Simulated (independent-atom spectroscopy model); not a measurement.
**Simulated characterisation of Li₆VCl₈**

Density 2.291 g/cm³ (from a cell in the Crystallography Open Database); formula mass 376 g/mol; mass fractions Li 11.1 %, V 13.5 %, Cl 75.4 %.

**Microprobe k-ratios.** k-ratios are calculated against notional pure-element standards by Monte Carlo with 8000 tracks; absorption is included, secondary fluorescence is not, and H to Be give no line.

Beam 15 keV at normal incidence, take-off angle 52.5°.

| line | mass share (%) | k-ratio | k / mass fraction | escaping fraction | mean depth (nm) |
| --- | --- | --- | --- | --- | --- |
| V Kα | 13.5 | 0.118 | 0.87 | 0.94 | 650 |
| Cl Kα | 75.4 | 0.744 | 0.99 | 0.95 | 760 |

**Electron backscattering and penetration.** Simulated by single-scattering Monte Carlo in a thick homogeneous target (6000 tracks per energy, so values carry statistical noise): Dirac partial-wave elastic cross sections of free atoms and continuous slowing down by the Joy-Luo formula, without straggling or secondary electrons. Tracks are followed down to 3 % of the beam energy or 100 eV, whichever is larger.

Beam tilt 0° from the normal.

```tsv
beam (keV)	backscatter coefficient	mean exit energy / beam energy	depth holding 99 % of tracks (nm)	median deposition depth (nm)	radius holding 90 % of exits (nm)
3	0.21	0.64	170	58	93
15	0.18	0.62	2400	870	1500
20	0.19	0.62	3900	1400	2300
```

Timing: of two timed runs behind this (inputs of 15 atoms), the shorter took 0.69 s of wall time and the longer 1.5 s, on one thread of Intel Xeon at 2.6 GHz (Ice Lake). The hosts were shared, so the times are rough.
